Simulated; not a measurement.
## Calculated with an electronic-structure code: ZrRh, relaxation

Launch command:

```bash
dft run input.yaml --threads 2 --pin off --max-ram 3584MiB --backend cpu --events-out ev --progress --plain --runs-dir out
```

input.yaml:

```yaml
crystal:
  lattice:
    - [3.235602, 0.0, 0.0]
    - [0.0, 3.235602, 0.0]
    - [0.0, 0.0, 3.235602]
  atoms:
    - { symbol: Rh, position: [0.0, 0.0, 0.0] }
    - { symbol: Zr, position: [0.5, 0.5, 0.5] }
  symmetry: { tolerance: 0.0003 }
kpoints:
  mp_grid: { grid: [10, 10, 10], shift: [0, 0, 0] }
magnetization:
  spin_polarized: false
scf:
  occupations: { method: gaussian, width: 0.2273 }
  lower_state_search: "off"
hamiltonian:
  pseudopotentials: { kind: paw }
  xc: pbe
basis:
  ecutwfc: 420
  fft_grid_basis: typed
relax:
  max_steps: 80
  cell: { p_target: 0.0 }
  f_tol: 0.03
output:
  forces: true
  stress: true
  eigenvalues: true
  bader: true
  populations: true
  elf: true
  write_potential: true
  volumetric_format: npy
  dos:
    e_range: [-12, 8]
    de: 0.05
    projected: { site_lists: { Rh: [Rh], Zr: [Zr] } }
  write_density: true
checkpoint:
  read: saved_state
```

Origin of the cell: a database entry, scaled a little.

The saved state is a converged single point of the same cell.

Steps («new basis» is an SCF on plane waves selected anew at the same cell):

```tsv
step	ΔF (meV/atom)	max force component (eV/Å)	P (GPa)	volume (Å³)	SCF iterations	step was
1	0.0	0.000	9.98	33.87	6	accepted
2	40.0	0.000	-12.07	39.06	6	rejected
3	-27.1	0.000	-1.26	36.04	8	accepted
4	-27.7	0.000	-0.11	35.78	6	accepted
5	-27.7	0.000	0.00	35.76	6	accepted
6	-28.0	0.000	0.00	35.76	6	new basis
```

Step 1, with forces in eV/Å:

```xyz
2
Lattice="3.236 0.000 0.000 0.000 3.236 0.000 0.000 0.000 3.236" Properties=species:S:1:pos:R:3:forces:R:3 pbc="T T T" step=1
Rh    0.000    0.000    0.000    0.000    0.000    0.000
Zr    1.618    1.618    1.618    0.000    0.000    0.000
```

Step 3, with forces in eV/Å:

```xyz
2
Lattice="3.303 0.000 0.000 0.000 3.303 0.000 0.000 0.000 3.303" Properties=species:S:1:pos:R:3:forces:R:3 pbc="T T T" step=3
Rh    0.000    0.000    0.000    0.000    0.000    0.000
Zr    1.652    1.652    1.652    0.000    0.000    0.000
```

Step 4, with forces in eV/Å:

```xyz
2
Lattice="3.295 0.000 0.000 0.000 3.295 0.000 0.000 0.000 3.295" Properties=species:S:1:pos:R:3:forces:R:3 pbc="T T T" step=4
Rh    0.000    0.000    0.000    0.000    0.000    0.000
Zr    1.648    1.648    1.648    0.000    0.000    0.000
```

Step 6, with forces in eV/Å:

```xyz
2
Lattice="3.295 0.000 0.000 0.000 3.295 0.000 0.000 0.000 3.295" Properties=species:S:1:pos:R:3:forces:R:3 pbc="T T T" step=6
Rh    0.000    0.000    0.000    0.000    0.000    0.000
Zr    1.647    1.647    1.647    0.000    0.000    0.000
```

```
Free energy lowered by  : 28.0 meV/atom
Volume change           : 5.57 %
Final pressure          : 0.00 GPa
Relaxation steps listed : 6
```

Caveats: no moments, though an odd count or open d shells may carry them; the relaxation held the start's symmetry, so the end may be a saddle point; wide smearing.

Time: 12 s on 2 threads of Arm Neoverse V1, on a shared host, peak memory 0.36 GiB, from a saved density.
